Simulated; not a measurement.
MgPd, DFT, PBE, all-electron LAPW, scalar-relativistic, run on 1 thread of Intel(R) Xeon(R) 6975P-C (Granite Rapids) on a shared host.

The cell is COD entry 1538006, as deposited and not checked against the literature; nothing was relaxed.

Command: `dft run input.yaml --threads 1 --pin off --max-ram 2048MiB --backend cpu --events-out ev --progress --plain --runs-dir out`

```yaml
crystal:
  lattice:
    - [3.16, 0.0, 0.0]
    - [0.0, 3.16, 0.0]
    - [0.0, 0.0, 3.16]
  atoms:
    - { symbol: Mg, position: [0.0, 0.0, 0.0] }
    - { symbol: Pd, position: [0.5, 0.5, 0.5] }
kpoints:
  mp_grid: { grid: [12, 12, 12] }
scf:
  occupations: { method: fermi_dirac, width: 0.03 }
hamiltonian:
  xc: pbe
  pseudopotentials: { kind: all_electron, lapw: { basis_error: 0.03 } }
output:
  forces: true
  stress: true
  eigenvalues: true
```

**Question.** How large is the problem that the program sets up?

**Answer.** 84 irreducible k-points, 123 plane waves at Γ, 18 bands.

**Question.** Estimate the wall time and the peak memory.

**Answer.** 3.5 s of wall time for 9 SCF iterations, with a peak of 0.29 GiB. Times on shared machines scatter by tens of per cent.
